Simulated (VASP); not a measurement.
Runs of VASP 6.6.1 on CdI2. It takes space group P-3m1 (No. 164, trigonal). Conventional cell: a = 4.244 Å, b = 4.244 Å, c = 6.859 Å, α = 90.00°, β = 90.00°, γ = 120.00°. Around I (site symmetry 3m) lie 3 Cd at 2.99 Å. Around Cd (site symmetry -3m) lie 6 I at 2.99 Å. 

```csv
task,level,potentials or basis,spin,k mesh,smearing,further INCAR settings,gap on the mesh (eV),pressure (GPa),largest force (eV/Å)
single point,PBEsol,"VASP PAW PBE potentials, release 54 (I, Cd)",off,7 × 7 × 4,gaussian 0.05 eV,ALGO = Normal; EDIFF = 1.00e-06,2.33,-0.3,0.07
core levels,LDA,"VASP PAW LDA potentials, release 64 (I, Cd)","non-collinear, antiferromagnetic start",5 × 5 × 3,gaussian 0.05 eV,ALGO = Fast; EDIFF = 1e-07,(a),(b),0.20
single point,PBEsol,"VASP PAW PBE potentials, release 54 (I, Cd)",off,7 × 7 × 4,gaussian 0.05 eV,ALGO = Normal; EDIFF = 1e-06,2.33,-0.3,0.07
single point,SCAN+MBD,"VASP PAW PBE potentials, release 64 (I, Cd)","SOC, no magnetisation",5 × 5 × 3,gaussian 0.01 eV,ALGO = Normal; EDIFF = 1e-06,-,0.7,0.06
```

Alike in all rows: cell as given; cutoff (eV) 520.

Q: Fill in the values left out.

A: (a) 2.25; (b) -1.6.

Caveats: the PAW data sets were made with another functional, which shifts forces and pressure a little (some runs); spin-orbit coupling is left out, which moves the levels of the heavy elements (some runs); an odd mesh through Γ misses points on the zone boundary, where band edges often lie (some runs); this functional lacks dispersion, which binds the layers, so the pressure and a relaxed spacing across them are unreliable (some runs).

A k mesh can miss the band edges, and rows without SOC leave out spin-orbit coupling on Cd, I.

Runs at the PBE level aren't shown here.

Time and hardware: 4 timed runs behind this (inputs of 3 atoms) took 43 s to 13 min of wall time each, on one MPI rank of Intel Xeon Platinum 8488C (Sapphire Rapids). Launch command of the longest: `mpirun -np 1 vasp_ncl > vasp.out`. The hosts were shared with other jobs, which can slow a run.
